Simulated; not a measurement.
AlGaP2: P interstitial

Level of theory: DFT PBE, scalar-relativistic, plane waves, PAW. Run with 420 eV cutoff, 2×2×2 k-mesh, shifted by half a step, Gaussian smearing of 0.01 eV, collinear spin in charge 0, +2 alone.

Host crystal, relaxed:

```
Al Ga P
1.0
     3.89608    0.00000    0.00000
     0.00000    3.89608    0.00000
     0.00000    0.00000    5.50200
Al Ga P
1 1 2
Direct
  0.50000 0.50000 0.50000
  0.00000 0.00000 0.00000
  0.00000 0.50000 0.25116
  0.50000 0.00000 0.74884
```

Supercell of 32 atoms, rows in host cell vectors: -2 0 -1; 2 0 -1; 0 -2 1. Atoms relax at the host's cell from a start displaced at random by 0.06 Å near the defect, so other minima may exist. The cell is small, so energies carry finite-size errors of tenths of an eV. The host's Kohn–Sham gap is 1.63 eV. Atoms are taken from and returned to the elements' standard states. Charged cells are corrected for image charges with the computed static dielectric tensor (mean 11.6) and aligned with the host's potential at far atoms (alignment terms reach 0.59 eV; the program doubts the alignment in some charges, where it is up to 0.43 eV). No band-filling term is added, and the Fermi level counts from the host's valence band top.

Starting moments were lost in some runs.

Defect: P interstitial at (0.000, 0.500, 0.750) of the host cell.

What is the formation energy of the neutral defect?

3.53 eV.

Does the neutral defect carry a moment, and how do its surroundings relax?

It adds no moment. The nearest neighbours before are 2 Al at 2.38 Å, 2 Ga at 2.38 Å, 5 P at 2.75 Å, 1 P at 2.76 Å; after relaxation the atoms near the site are 1 P at 2.12 Å, 1 Al at 2.24 Å, 1 Al at 2.38 Å, 1 P at 2.79 Å; the largest move is 1.63 Å.

Charges +3, +2, +1, 0 were computed. Which is stable where in the gap?

Among the charges computed the stable one is +1 at the valence band top, changing to 0 at 0.86 eV. In charge +3, +2 the extra carrier would gain by moving to a band edge of the host, so it isn't bound in the gap. In charge 0 the cell has partly filled bands: a level of the defect may be part filled, the carrier may sit in the host's bands, or levels may cross between the k points, so transitions that involve it are doubtful. Without the alignment that the program doubts, the level (+2/+1) would lie at 0.06 eV, inside the gap, so these runs don't decide whether the defect changes charge there. Other sites of the defect weren't tried. Levels between neighbouring charges: (+3/+2) -0.58 eV, (+2/+1) -0.10 eV, (+1/0) 0.86 eV.

Cost: 8 of the runs behind this needed 1.9 s to 27 min of wall time each (median 2.9 min), on 1 to 4 threads of AMD EPYC 7R43 (Zen 3) or Arm Neoverse V2 (where recorded). Among them: PBE single point (32 atoms), 7.1 s on 4 threads; PBE relaxation (4 runs, 33 atoms), 5.2 to 27 min each on 4 threads. Launch command of the longest: `dft run input.yaml --threads 4 --pin off --max-ram 10240MiB --backend cpu --events-out ev --progress --plain --runs-dir out`. Each time covers all that its run computed. Some machines were shared, so the times are rough. The program was a development build.
